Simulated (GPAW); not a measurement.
# Cr (P6_3/mmc) in GPAW: further runs

One crystal, Cr, is run at these levels: PBEsol, PBEsol+U; tasks: band structure.

Everything below comes from runs of GPAW 26.7.0. Logs are shortened: lines on timing, memory, paths and dates and some standing lists are left out, and cuts for length are marked. The log counts tension as positive stress, the text compression.

## (1) Starting point

The structure is hexagonal, space group P6_3/mmc (No. 194). Conventional cell: a = 2.714 Å, b = 2.714 Å, c = 4.410 Å, α = 90.00°, β = 90.00°, γ = 120.00°. Cr (site symmetry -6m2) has 12 Cr at 2.71 Å as nearest neighbours.

This isn't the form of Cr at room conditions, which is bcc.

## (2) Band structure, PBEsol, collinear spin, ferromagnetic start

File run.py:

```python
from ase import Atoms
from ase.dft.bandgap import bandgap
from ase.io import write
from ase.units import GPa
from gpaw import GPAW, PW, setup_paths

setup_paths.insert(0, '.')

atoms = Atoms(['Cr', 'Cr'],
              cell=[[2.714, 0.0, 0.0],
                    [-1.357, 2.3503929459, 0.0],
                    [0.0, 0.0, 4.41]],
              scaled_positions=[[0.6666666667, 0.3333333333, 0.75],
                                [0.3333333333, 0.6666666667, 0.25]],
              pbc=True)
atoms.set_initial_magnetic_moments([3.0, 3.0])

calc = GPAW(mode=PW(600),
            xc='PBEsol',
            kpts={'size': (10, 10, 5), 'gamma': True},
            occupations={'name': 'fermi-dirac', 'width': 0.05},
            nbands=17,
            convergence={'density': 1e-05, 'energy': 1e-05},
            maxiter=150,
            txt='gpaw.txt')
atoms.calc = calc
energy = atoms.get_potential_energy()
forces = atoms.get_forces()
stress = atoms.get_stress()
calc.write('gs.gpw')
write('result.traj', atoms)
print(f'Energy: {energy:.6f} eV')
print('Forces (eV/A):')
print(forces.round(4))
print('Stress (GPa):', (stress / GPa).round(3))
print('Moments:', calc.get_magnetic_moments().round(3))
print('Fermi level:', round(calc.get_fermi_level(), 4), 'eV')
print(f'Gap: {bandgap(calc)[0]:.4f} eV, direct: {bandgap(calc, direct=True)[0]:.4f} eV')

path = atoms.cell.bandpath('GMKGALHA,LM,KH', npoints=80, eps=1e-4)
bs_calc = calc.fixed_density(kpts=path, symmetry='off', nbands=26,
                             convergence={'bands': 'CBM+6.0', 'eigenstates': 1e-6}, txt='bands.txt')
bs = bs_calc.band_structure()
bs.write('bs.json')
print(f'Gap on the path: {bandgap(bs_calc)[0]:.4f} eV')
```

Potentials or basis: PAW data sets generated in the run's folder for this functional, pw.

Launch:

```bash
> gpaw-setup -f PBEsol Cr
> OMP_NUM_THREADS=1 python run.py
```

gpaw.txt:

```text
__  _  _
 | _ |_)|_||  |
 |__||  | ||/\| - 26.7.0

Input parameters:
  mode=PW(ecut=600.0),
  convergence={'density': 1e-05, 'energy': 1e-05},
  kpts=MonkhorstPack(size=(10, 10, 5), gamma=True),
  maxiter=150,
  nbands=17,
  occupations=Occupations(name='fermi-dirac', width=0.05),
  xc=XC(name='PBEsol')

Diagonalizing LCAO Hamiltonian
Converting LCAO to pw mode

          Cr

        Cr

Atoms  # Å, Bohr magnetons
|   | symbol |         x |        y |        z |    initial magnetic moments |
|---|--------|-----------|----------|----------|-----------------------------|
| 0 |     Cr |  1.357000 | 0.783464 | 3.307500 | ( 0.0000,  0.0000,  3.0000) |
| 1 |     Cr | -0.000000 | 1.566929 | 1.102500 | ( 0.0000,  0.0000,  3.0000) |

Unit cell  # Å
| periodic |         x |        y |        z |  lengths |     angles |
|----------|-----------|----------|----------|----------|------------|
|      yes |  2.714000 | 0.000000 | 0.000000 | 2.714000 |  90.000000 |
|      yes | -1.357000 | 2.350393 | 0.000000 | 2.714000 |  90.000000 |
|      yes |  0.000000 | 0.000000 | 4.410000 | 4.410000 | 120.000000 |

Number of symmetries: 12
Symmetry operations  # r_c * U_cc + t_c -> r_c
|    | kind |            matrix            |
|----|------|------------------------------|
|  0 |  σ   |  1, 1, 0,  0,-1, 0,  0, 0, 1 |
|  1 |  S6  |  1, 1, 0, -1, 0, 0,  0, 0,-1 |
|  2 |  E   |  1, 0, 0,  0, 1, 0,  0, 0, 1 |
|  3 |  C2  |  1, 0, 0, -1,-1, 0,  0, 0,-1 |
|  4 |  C2  |  0, 1, 0,  1, 0, 0,  0, 0,-1 |
|  5 |  C3  |  0, 1, 0, -1,-1, 0,  0, 0, 1 |
|  6 |  S6  |  0,-1, 0,  1, 1, 0,  0, 0,-1 |
|  7 |  σ   |  0,-1, 0, -1, 0, 0,  0, 0, 1 |
|  8 |  σ   | -1, 0, 0,  1, 1, 0,  0, 0, 1 |
|  9 |  i   | -1, 0, 0,  0,-1, 0,  0, 0,-1 |
| 10 |  C3  | -1,-1, 0,  1, 0, 0,  0, 0, 1 |
| 11 |  C2  | -1,-1, 0,  0, 1, 0,  0, 0,-1 |

BZ-sampling:
  Number of BZ points: 500
  Number of IBZ points: 58

  Monkhorst-Pack size: [10, 10, 5]
  Monkhorst-Pack shift: [0.05, 0.05, 0.0]

K-points  # in reciprocal-cell coordinates
|     |                                coordinates |     weight |
|-----|--------------------------------------------|------------|
|   0 | (  0.00000000,   0.00000000,   0.00000000) | 0.00200000 |
|   1 | (  0.00000000,   0.00000000,   0.20000000) | 0.00400000 |
|   2 | (  0.00000000,   0.00000000,   0.40000000) | 0.00400000 |
|   3 | (  0.10000000,   0.00000000,  -0.40000000) | 0.01200000 |
|   4 | (  0.10000000,   0.00000000,  -0.20000000) | 0.01200000 |
|   5 | (  0.10000000,   0.00000000,   0.00000000) | 0.01200000 |
|   6 | (  0.10000000,   0.00000000,   0.20000000) | 0.01200000 |
|   7 | (  0.10000000,   0.00000000,   0.40000000) | 0.01200000 |
|   8 | (  0.20000000,  -0.10000000,   0.00000000) | 0.01200000 |
|   9 | (  0.20000000,  -0.10000000,   0.20000000) | 0.02400000 |
| ... |                                            |            |
|  57 | (  0.50000000,   0.50000000,   0.40000000) | 0.01200000 |

Plane wave coefficients: 966
Cutoff: 600.0 eV

Spin-components: 2 (collinear spins)
Bands:           17
Projectors:      12
Spin-degeneracy: 1
Datatype:        complex128

Parallelization:
  kpt:    1
  domain: 1
  band:   1

Density:
  Valence electrons: 12.0
  Components: 2
  Grid points: [16 16 25]
  Charge: 0.0  # |e|

Potential:
  Grid points: [16 16 25]

species:
  Cr:
    name:    Chromium
    Z:       24.0
    valence: 6
    core:    18
    charge:  0.0  # [|e|]
    compensation charges:
      type: gauss
      rc: 0.35  # [Å]
      lmax: 2
    cutoffs:
      filter: 2.14  # [Å]
      core: 3.04  # [Å]
    projectors
    | kind |    occ | energy [eV] | rcut [Å] |
    |------|--------|-------------|----------|
    |   4s |  1.000 |      -4.015 |    1.164 |
    |   4p |  0.000 |      -0.955 |    1.217 |
    |   3d |  5.000 |      -2.928 |    1.111 |
    |    s |        |      23.196 |    1.164 |
    |    p |        |      26.257 |    1.217 |
    |    d |        |      24.283 |    1.111 |

    Using partial waves for Cr as LCAO basis

Reference energy: -57106.248222  # eV

eigensolver:
  PPCG
  Converge bands: occupied
  niter=2

density mixing:
  MSR1-Mixer
  Pratt-step length: 0.05
  Maximum mixing coefficient: 0.75
  Old densities: 10
  SVD Regularization: 0.005
  Good broyden scale: 1.0
  Trust region scale: 1.0
  Backstep threshold: 4.0
  History deletion threshold: 6.0
  Fourier metric: weight=20.0, sigma=0.015

occupation numbers:
  Fermi-Dirac:
    width: 0.0500  # eV

poisson solver:
  ecut: 4800.0  # eV

xc functional:
  name: PBEsol with 2 nearest neighbor stencil

convergence criteria:
- Maximum integral of absolute [dens]ity change: 1e-05 electrons / valence electron
- Maximum [total energy] change in last 3 cyles: 1e-05 eV / valence electron
- Maximum integral of absolute [eigenst]ate change: 4e-08 eV^2 / valence electron
maximum number of iterations: 150

SCF iterations
|iter     | |      energy | eigst |  dens |  magmom |
|---------|-|-------------|-------|-------|---------|
|iter:   1| |  -18.049619 | -0.16 |       |  +5.9958|
|iter:   2| |  -18.083387 | -1.84 | -0.64 |  +5.8973|
|iter:   3| |  -18.462286 | -1.66 | -0.67 |  +4.5290|
|iter:   4| |  -18.573100 | -2.04 | -1.00 |  +3.3751|
|iter:   5| |  -18.607465 | -3.26 | -1.49 |  +2.6344|
|iter:   6| |  -18.599937 | -2.50 | -1.54 |  +1.3689|
|iter:   7| |  -18.611388 | -2.23 | -1.39 |  +0.9696|
|iter:   8| |  -18.621704 | -3.37 | -1.72 |  +1.2866|
|iter:   9| |  -18.625677 | -4.00 | -2.09 |  +1.5467|
|iter:  10| |  -18.628201 | -3.97 | -2.24 |  +1.7078|
|iter:  11| |  -18.629945 | -4.20 | -2.31 |  +1.8343|
|iter:  12| |  -18.631199 | -4.05 | -2.51 |  +1.9995|
|iter:  13| |  -18.631055 | -5.02 | -2.84 |  +1.9624|
|iter:  14| |  -18.630889 | -5.31 | -3.29 |  +1.9342|
|iter:  15| |  -18.630934 | -6.69 | -3.57 |  +1.9411|
|iter:  16| |  -18.630968c| -6.96 | -4.02 |  +1.9468|
|iter:  17| |  -18.630949c| -7.35 | -4.31 |  +1.9435|
|iter:  18| |  -18.630952c| -7.90c| -4.63 |  +1.9441|
|iter:  19| |  -18.630954c| -8.47c| -5.08c|  +1.9444|

Converged in 19 steps
Energy contributions relative to reference atoms: (reference = -57106.248222)

Energy contributions:
  Kinetic:         -51.070151
  Coulomb:          36.143100
  Zero:              0.348746
  External:          0.000000
  Xc:               -4.035302
  Entropy:          -0.034694
  Spinorbit:         0.000000
  ----------------------------
  Free energy:     -18.648301
  Extrapolated:    -18.630954

dipole moment: (0.000015, 0.000026, 0.000048)  # |e|*Ang

Total magnetic moment: (0.000000, 0.000000, 1.944418)

Local magnetic moments
|        x |        y |        z |
|----------|----------|----------|
| 0.000000 | 0.000000 | 0.858068 |  # Cr   0
| 0.000000 | 0.000000 | 0.858068 |  # Cr   1

Fermi level: 8.374
Eigenvalues  # (at kpt = [0.000, 0.000, 0.000])
| band index |      eig [eV] | occ [0-1] |      eig [eV] | occ [0-1] |
|------------|---------------|-----------|---------------|-----------|
|          0 |         1.269 |     1.000 |         1.623 |     1.000 |
|          1 |         4.840 |     1.000 |         5.371 |     1.000 |
|          2 |         7.670 |     1.000 |         8.411 |     0.321 |
|          3 |         7.670 |     1.000 |         8.488 |     0.093 |
|          4 |         7.720 |     1.000 |         8.488 |     0.093 |
|          5 |         8.031 |     0.999 |         8.867 |     0.000 |
|          6 |         8.031 |     0.999 |         8.867 |     0.000 |
|          7 |         8.462 |     0.146 |         9.127 |     0.000 |
|          8 |         8.462 |     0.146 |         9.356 |     0.000 |
|          9 |         8.808 |     0.000 |         9.356 |     0.000 |
|         10 |         9.685 |     0.000 |        10.613 |     0.000 |
|         11 |         9.685 |     0.000 |        10.613 |     0.000 |
|        ... |               |           |               |           |
|         16 |        20.227 |     0.000 |        20.823 |     0.000 |

No gap
No difference between direct/indirect transitions

Forces  # eV/Ang
|        x |       y |        z |
|----------|---------|----------|
| -0.00000 | 0.00000 |  0.00000 |  # Cr   0
|  0.00000 | 0.00000 | -0.00000 |  # Cr   1

Stress tensor  # eV/Ang^3
|         x |         y |        z |
|-----------|-----------|----------|
|  0.201793 | -0.000000 | 0.000000 |
| -0.000000 |  0.201793 | 0.000000 |
|  0.000000 |  0.000000 | 0.185320 |

# Writing to gs.gpw (mode='')
```

Run time: 58 s. Hardware: 1 thread of AMD EPYC 7R43 (Zen 3), shared host; peak memory 0.27 GiB.

What came out:

```
Free energy             : -18.6483 eV
Pressure                : -31.5 GPa
Band gap along the path : none (metal or under the smearing width)
Net moment              : 1.94 μB per cell
Site moments            : Cr +0.86 μB
```

Stress tensor (GPa, compression positive):
```
-32.33   0.00   0.00
  0.00 -32.33   0.00
  0.00   0.00 -29.69
```

Levels at the corners of the path, in eV from the Fermi level:
Spin up:
```csv
point,band 3,band 4,band 5,band 6,band 7,band 8,band 9,band 10,band 11,band 12
Γ,-0.70,-0.70,-0.65,-0.34,-0.34,0.09,0.09,0.43,1.31,1.31
M,-2.85,-1.14,-0.85,-0.73,-0.27,1.48,1.58,1.65,2.90,4.47
K,-2.27,-2.13,-1.07,-1.07,-0.06,1.25,1.25,1.31,5.27,5.98
Γ,-0.70,-0.70,-0.65,-0.34,-0.34,0.09,0.09,0.43,1.31,1.31
A,-1.13,-1.13,-0.76,-0.76,-0.76,-0.76,0.97,0.97,0.97,0.97
L,-2.02,-2.02,0.19,0.19,0.70,0.70,1.58,1.58,2.50,2.50
H,-2.13,-2.13,-1.27,-1.27,0.05,0.05,1.44,1.44,6.18,6.18
A,-1.13,-1.13,-0.76,-0.76,-0.76,-0.76,0.97,0.97,0.97,0.97
L,-2.02,-2.02,0.19,0.19,0.70,0.70,1.58,1.58,2.50,2.50
M,-2.85,-1.14,-0.85,-0.73,-0.27,1.48,1.58,1.65,2.90,4.47
K,-2.27,-2.13,-1.07,-1.07,-0.06,1.25,1.25,1.31,5.27,5.98
H,-2.13,-2.13,-1.27,-1.27,0.05,0.05,1.44,1.44,6.18,6.18
```
Spin down:
```
point  band 2  band 3  band 4  band 5  band 6  band 7
    Γ   -3.00    0.04    0.11    0.11    0.49    0.49
    M   -2.48   -2.16   -0.69   -0.01    0.05    0.44
    K   -1.70   -1.70   -1.51   -0.28   -0.28    0.76
    Γ   -3.00    0.04    0.11    0.11    0.49    0.49
    A   -4.78   -0.51   -0.51    0.06    0.06    0.06
    L   -2.80   -1.32   -1.32    1.07    1.07    1.24
    H   -1.49   -1.44   -1.44   -0.64   -0.64    0.92
    A   -4.78   -0.51   -0.51    0.06    0.06    0.06
    L   -2.80   -1.32   -1.32    1.07    1.07    1.24
    M   -2.48   -2.16   -0.69   -0.01    0.05    0.44
    K   -1.70   -1.70   -1.51   -0.28   -0.28    0.76
    H   -1.49   -1.44   -1.44   -0.64   -0.64    0.92
```

Caveat: the pressure on the cell as given is tens of GPa.

## (3) Band structure, PBEsol+U, collinear spin, ferromagnetic start

run.py: that of step 2 with these lines changed.

```diff
@@ -21,2 +21,3 @@
             occupations={'name': 'fermi-dirac', 'width': 0.05},
+            setups={'Cr': ':d,1.0'},
             nbands=17,
```

Potentials or basis: PAW data sets generated in the run's folder for this functional, pw.

Launch:

```bash
> gpaw-setup -f PBEsol Cr
> OMP_NUM_THREADS=1 python run.py
```

Wall time 50 s (1 thread of AMD EPYC 7R43 (Zen 3), shared host); peak memory 0.27 GiB.

It converged, with:

```yaml
Free_energy: -16.4790 eV
Pressure: -19.2 GPa
Band_gap_along_the_path: none (metal or under the smearing width)
Net_moment: 4.02 μB per cell
Site_moments: Cr +1.82 μB
```

Stress tensor (GPa, compression positive):
```
-16.98   0.00   0.00
  0.00 -16.98   0.00
  0.00   0.00 -23.50
```

Levels at the corners of the path, in eV from the Fermi level:
Spin up:
| point | band 4 | band 5 | band 6 | band 7 | band 8 | band 9 | band 10 | band 11 | band 12 | band 13 |
| --- | --- | --- | --- | --- | --- | --- | --- | --- | --- | --- |
| Γ | -1.36 | -1.36 | -1.01 | -1.01 | -0.72 | -0.72 | 0.02 | 0.49 | 0.49 | 6.69 |
| M | -1.66 | -1.64 | -1.48 | -0.96 | 0.75 | 0.80 | 0.97 | 2.28 | 3.91 | 8.58 |
| K | -2.69 | -1.82 | -1.82 | -0.71 | 0.49 | 0.53 | 0.53 | 4.76 | 5.46 | 5.46 |
| Γ | -1.36 | -1.36 | -1.01 | -1.01 | -0.72 | -0.72 | 0.02 | 0.49 | 0.49 | 6.69 |
| A | -1.80 | -1.45 | -1.45 | -1.45 | -1.45 | 0.17 | 0.17 | 0.17 | 0.17 | 11.08 |
| L | -2.69 | -0.60 | -0.60 | 0.09 | 0.09 | 0.90 | 0.90 | 1.94 | 1.94 | 7.36 |
| H | -2.78 | -1.85 | -1.85 | -0.67 | -0.67 | 0.68 | 0.68 | 5.68 | 5.68 | 7.14 |
| A | -1.80 | -1.45 | -1.45 | -1.45 | -1.45 | 0.17 | 0.17 | 0.17 | 0.17 | 11.08 |
| L | -2.69 | -0.60 | -0.60 | 0.09 | 0.09 | 0.90 | 0.90 | 1.94 | 1.94 | 7.36 |
| M | -1.66 | -1.64 | -1.48 | -0.96 | 0.75 | 0.80 | 0.97 | 2.28 | 3.91 | 8.58 |
| K | -2.69 | -1.82 | -1.82 | -0.71 | 0.49 | 0.53 | 0.53 | 4.76 | 5.46 | 5.46 |
| H | -2.78 | -1.85 | -1.85 | -0.67 | -0.67 | 0.68 | 0.68 | 5.68 | 5.68 | 7.14 |
Spin down:
```tsv
point	band 2	band 3	band 4	band 5	band 6	band 7
Γ	-2.76	0.61	0.62	0.75	0.75	1.17
M	-2.09	-1.71	-0.62	0.64	0.71	0.99
K	-1.40	-1.40	-1.24	0.33	0.33	1.38
Γ	-2.76	0.61	0.62	0.75	0.75	1.17
A	-4.88	-0.06	-0.06	0.71	0.71	0.71
L	-2.47	-0.84	-0.84	1.43	1.43	1.84
H	-1.13	-0.95	-0.95	-0.28	-0.28	1.64
A	-4.88	-0.06	-0.06	0.71	0.71	0.71
L	-2.47	-0.84	-0.84	1.43	1.43	1.84
M	-2.09	-1.71	-0.62	0.64	0.71	0.99
K	-1.40	-1.40	-1.24	0.33	0.33	1.38
H	-1.13	-0.95	-0.95	-0.28	-0.28	1.64
```

Caveat: the U is typed as a test and isn't derived for this compound. The state reached can hang on the start; a lower one may exist.

## (4) Band structure, PBEsol+U, collinear spin, ferromagnetic start

run.py: that of step 3 with these lines changed.

```diff
@@ -21,3 +21,3 @@
             occupations={'name': 'fermi-dirac', 'width': 0.05},
-            setups={'Cr': ':d,1.0'},
+            setups={'Cr': ':d,2.0'},
             nbands=17,
```

Launch:

```bash
> gpaw-setup -f PBEsol Cr
> OMP_NUM_THREADS=1 python run.py
```

Run time: 58 s. Hardware: 1 thread of AMD EPYC 7R43 (Zen 3), shared host; peak memory 0.27 GiB.

It converged, with:

```
Free energy             : -14.7874 eV
Pressure                : 12.6 GPa
Band gap along the path : none (metal or under the smearing width)
Net moment              : 6.62 μB per cell
Site moments            : Cr +2.94 μB
```

Stress tensor (GPa, compression positive):
```
11.24  0.00  0.00
 0.00 11.24  0.00
 0.00  0.00 15.39
```

Levels at the corners of the path, in eV from the Fermi level:
Spin up:
```tsv
point	band 4	band 5	band 6	band 7	band 8	band 9	band 10	band 11	band 12	band 13
Γ	-1.93	-1.66	-1.57	-1.57	-1.51	-1.51	-0.40	-0.27	-0.27	6.41
M	-2.44	-2.25	-2.06	-1.29	-0.01	0.30	0.47	1.96	3.55	8.20
K	-3.19	-2.60	-2.60	-1.23	-0.28	0.21	0.21	4.36	5.07	5.07
Γ	-1.93	-1.66	-1.57	-1.57	-1.51	-1.51	-0.40	-0.27	-0.27	6.41
A	-2.14	-2.07	-2.07	-2.07	-2.07	-0.55	-0.55	-0.55	-0.55	11.40
L	-3.30	-1.38	-1.38	-0.28	-0.28	0.40	0.40	1.49	1.49	6.92
H	-3.42	-2.47	-2.47	-1.30	-1.30	0.33	0.33	5.26	5.26	6.74
A	-2.14	-2.07	-2.07	-2.07	-2.07	-0.55	-0.55	-0.55	-0.55	11.40
L	-3.30	-1.38	-1.38	-0.28	-0.28	0.40	0.40	1.49	1.49	6.92
M	-2.44	-2.25	-2.06	-1.29	-0.01	0.30	0.47	1.96	3.55	8.20
K	-3.19	-2.60	-2.60	-1.23	-0.28	0.21	0.21	4.36	5.07	5.07
H	-3.42	-2.47	-2.47	-1.30	-1.30	0.33	0.33	5.26	5.26	6.74
```
Spin down:
```
point  band 1  band 2  band 3  band 4  band 5  band 6  band 7
    Γ   -6.86   -1.99    0.62    2.18    2.22    2.22    2.72
    M   -1.78   -1.28   -0.80   -0.13    1.81    2.18    2.36
    K   -0.69   -0.59   -0.59   -0.43    1.55    1.55    2.72
    Γ   -6.86   -1.99    0.62    2.18    2.22    2.22    2.72
    A   -4.81   -4.81    1.20    1.20    2.19    2.19    2.20
    L   -1.75   -1.75    0.23    0.23    1.95    1.95    3.42
    H   -0.40   -0.40    0.14    0.14    0.59    0.59    3.18
    A   -4.81   -4.81    1.20    1.20    2.19    2.19    2.20
    L   -1.75   -1.75    0.23    0.23    1.95    1.95    3.42
    M   -1.78   -1.28   -0.80   -0.13    1.81    2.18    2.36
    K   -0.69   -0.59   -0.59   -0.43    1.55    1.55    2.72
    H   -0.40   -0.40    0.14    0.14    0.59    0.59    3.18
```

Caveat: the U is typed as a test and isn't derived for this compound.

## (5) The runs side by side

```csv
level,U,pressure (GPa),moment (μB)
PBEsol,-,-31.5,1.94
PBEsol+U,Cr d U = 1 eV,-19.2,4.02
PBEsol+U,Cr d U = 2 eV,12.6,6.62
```

Alike in all rows: task band structure; potentials or basis PAW data sets generated in the run's folder for this functional, pw; spin collinear, ferromagnetic start; cell as given; k mesh 10 × 10 × 5; cutoff (eV) 600; smearing fermi-dirac 0.05 eV.

The pressure there spans -31.5 GPa (PBEsol) to 12.6 GPa (PBEsol+U); a positive pressure means that this level wants a larger cell, a negative one a smaller.

Caveats: the U is typed as a test and isn't derived for this compound (some runs); the pressure on the cell as given is tens of GPa (some runs).

Total energies depend on the potentials used, so only differences within one code and one set of settings carry meaning.
